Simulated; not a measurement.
SiF4 on a (111) slab of Pt (Fm-3m (No. 225)), 3 planes, outer planes Pt (top) and Pt (bottom), 1 a cell of 26.7 Å², relaxed and still whole (its atoms last):

```xyz
17
Lattice="5.5557 0.0000 0.0000 -2.7779 4.8114 0.0000 0.0000 0.0000 24.6295" Properties=species:S:1:pos:R:3 pbc="T T T"
Pt    1.3889    0.8019    8.0000
Pt    0.0000    3.2076    8.0000
Pt    4.1668    0.8019    8.0000
Pt    2.7779    3.2076    8.0000
Pt    2.7776    1.6033   10.3011
Pt    1.3890    4.0105   10.3023
Pt   -0.0006    1.6039   10.3023
Pt   -1.3893    4.0103   10.3026
Pt   -1.3896    2.4067   12.6016
Pt   -0.0011   -0.0001   12.6075
Pt    1.3893    2.4066   12.6003
Pt    2.7766    0.0019   12.6062
Si    0.0071    2.3931   16.3941
F     0.0182    2.3803   17.9718
F     0.7485    3.6916   15.8915
F    -1.4904    2.3966   15.8970
F     0.7503    1.1036   15.8718
```

Theory: DFT PBE+D3(BJ), scalar-relativistic, plane waves, PAW. Plane waves to 420 eV, a k mesh through Γ of 4×4×1 on the computed 17-atom cell and Gaussian smearing (0.10 eV); no spin polarisation. The cell repeats along c with a dipole correction in the vacuum.

It binds with 0.40 eV a molecule against the clean slab and the free molecule (no zero-point or thermal terms); its shortest contact is F–Pt 3.30 Å. Take first-order desorption with no barrier to adsorption, no reaction on the face and an assumed prefactor of 10^13 s⁻¹.

**Question.** How long does a molecule stay at 573 K?

**Answer.** τ = ν⁻¹·exp(E/k_BT) with k_BT = 0.0494 eV: E/k_BT = 8.1, so τ ≈ 3×10^-10 s. At about one hit a site a second (10⁻⁶ mbar) the coverage is near τ × 1 s⁻¹, so a layer needs more than atmospheric pressure.

**Question.** Where does its peak lie in a desorption experiment heated at 5 K/s?

**Answer.** The peak obeys E/(k_B·T_p²) = (ν/β)·exp(−E/k_BT_p). Solving gives T_p ≈ 155 K (E/k_BT_p = 30.0). An error of 0.1 eV in E moves it by about 39 K, and larger molecules have larger prefactors, which lowers it.

**Question.** Is this physisorption or chemisorption?

**Answer.** The tightest contact, Si–Pt 4.04 Å, is 1.63 times the sum of covalent radii, and deformation and lateral interaction add up to -0.07 eV; about 0.01 e cross the plane between them. This is physisorption.

Spin polarisation was left out, and a magnetic state may lie lower.

Wall-clock times, where recorded: PBE+D3(BJ) cell relaxation, 2.1 s on 4 threads; PBE+D3(BJ) single point (3 runs, 5 to 17 atoms), 5.3 to 25 s each on 4 threads; PBE+D3(BJ) relaxation (4 runs, 5 to 17 atoms), 22 s to 16 min each on 1 to 4 threads. They ran on Intel Xeon 6975P-C (Granite Rapids) or Intel Xeon at 2.7 GHz (where recorded). Launch command of the longest: `dft run input.yaml --threads 4 --pin off --max-ram 10240MiB --backend cpu --events-out ev --progress --plain --runs-dir out`. Each time covers all that its run computed. Some hosts were shared with other jobs. The program was a development build.
